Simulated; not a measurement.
Crystal: ZrB.

```xyz
2
Lattice="0.0000 2.3250 2.3250 2.3250 0.0000 2.3250 2.3250 2.3250 0.0000" Properties=species:S:1:pos:R:3 pbc="T T T"
Zr    0.0000    0.0000    0.0000
B     2.3250    2.3250    2.3250
```

- Program: an electronic-structure code
- Task: single point
- Functional: PBE
- Potentials or basis: all-electron LAPW, scalar-relativistic
- Cutoff: 245 eV (chosen from the basis error)
- Basis error allowed: 0.001 eV/atom
- k mesh: 10 × 10 × 10
- Occupations: fermi-dirac, width 0.05 eV
- Spin: no spin polarisation

On this cell: pressure 34.7 GPa; largest force zero by symmetry; band gap on the k mesh none (metal or under the smearing width).

The same run follows on a disturbed copy (atoms moved at random, drawn with an rms of 0.05 Å):

```
Zr B
1.0
     0.00000    2.32500    2.32500
     2.32500    0.00000    2.32500
     2.32500    2.32500    0.00000
Zr B
1 1
Cartesian
  0.0327 0.0060 0.0193
  2.3402 2.3660 2.3105
```

**Question.** What does the disturbed cell give?

**Answer.** The energy (extrapolated to zero smearing) moves by +6.4 meV/atom; pressure 34.8 GPa; largest force 0.502 eV/Å; band gap on the k mesh none (metal or under the smearing width).

Forces in eV/Å, atoms in the order of the input:
```
Zr  -0.169  0.340 -0.328
B    0.169 -0.340  0.328
```

Stress tensor (GPa, compression positive):
```
34.64  0.07 -0.07
 0.07 34.90  0.14
-0.07  0.14 34.87
```

Caveats: the pressure on the cell as given is tens of GPa (some runs).

Of two timed runs behind this (PBE single point; inputs of 2 atoms), the shorter needed 7.7 s of wall time and the longer 1.8 min, on one thread of AMD EPYC 7R13 (Zen 3). Launch command: `dft run input.yaml --threads 1 --pin off --max-ram 3072MiB --backend cpu --events-out ev --progress --plain --runs-dir out`. The hosts were shared, so the times are rough. The program was a development build.
